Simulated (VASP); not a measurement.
Here is a VASP 6.6.1 calculation.

The input INCAR:

```
SYSTEM = TaSe2
PREC = Accurate
ENCUT = 600
EDIFF = 1E-7
ISMEAR = -1
SIGMA = 0.05
LREAL = .False.
LASPH = .True.
NELM = 100
ALGO = Normal
ISIF = 3
LWAVE = .False.
LCHARG = .False.
GGA = PS
IBRION = 2
NSW = 40
EDIFFG = -0.01
```

Contents of KPOINTS:

```
Automatic mesh
0
Gamma
  9 9 4
  0 0 0
```

Contents of POSCAR:

```
TaSe2
1.0
    3.5098476785      0.0000000000      0.0000000000
   -1.7549238393      3.0396172530      0.0000000000
    0.0000000000      0.0000000000      6.5995988500
Ta Se
1 2
Direct
    0.0000000000      0.0000000000      0.0000000000
    0.3333333333      0.6666666667      0.2466072700
    0.6666666667      0.3333333333      0.7533927300
```

Potentials or basis: VASP PAW PBE potentials, release 64 (Ta_pv, Se).

The run is started by

```sh
$ cat potpaw_PBE.64/Ta_pv/POTCAR potpaw_PBE.64/Se/POTCAR > POTCAR
$ mpirun -np 1 vasp_std > vasp.out
```

Q: Predict the relaxed volume.

A: 21.29 Å³/atom.

Q: Estimate the band gap on the k mesh.

A: None (metal or under the smearing width).

Q: Estimate the space group after relaxing (to 0.05 Å).

A: P-3m1 (No. 164).

Q: Predict the relaxed cell.

A: a = 3.423 Å, b = 3.423 Å, c = 6.294 Å, α = 90.00°, β = 90.00°, γ = 120.00°.

The path:
| step | energy change (eV) | largest force (eV/Å) | pressure (GPa) | volume (Å³) |
| --- | --- | --- | --- | --- |
| 1 | 0.0000 | 0.0592 | -2.37 | 70.41 |
| 2 | -0.0132 | 0.6797 | 2.72 | 66.92 |
| 3 | -0.0211 | 0.4341 | 0.68 | 68.22 |
| 4 | -0.0385 | 0.1203 | -0.02 | 67.55 |
| 5 | -0.0386 | 0.0840 | -0.08 | 67.48 |
| 6 | -0.0399 | 0.0746 | -0.16 | 67.35 |
| 7 | -0.0435 | 0.0467 | -0.39 | 66.98 |
| 8 | -0.0488 | 0.0082 | -0.80 | 66.22 |
| 9 | -0.0507 | 0.1180 | -1.37 | 64.67 |
| 10 | -0.0517 | 0.0577 | -1.10 | 65.39 |
| 11 | -0.0523 | 0.0422 | -0.96 | 65.24 |
| 12 | -0.0537 | 0.0043 | -0.54 | 64.78 |
| 13 | -0.0541 | 0.0977 | 0.34 | 63.88 |
| 14 | -0.0544 | 0.0604 | -0.02 | 64.25 |
| 15 | -0.0545 | 0.0535 | -0.02 | 64.21 |
| 16 | -0.0549 | 0.0327 | -0.02 | 64.10 |
| 17 | -0.0552 | 0.0096 | -0.02 | 63.87 |

Caveat: the PAW data sets were made with another functional, which shifts forces and pressure a little; this functional lacks dispersion, which binds the layers, so the pressure and a relaxed spacing across them are unreliable. The run has no spin-orbit coupling, so splittings on Ta are missing.

The PBEsol cell relaxation behind this (3 atoms in its input) took 3.9 min on one MPI rank of Intel Xeon 6975P-C (Granite Rapids). The host was shared with other jobs, which can slow a run.
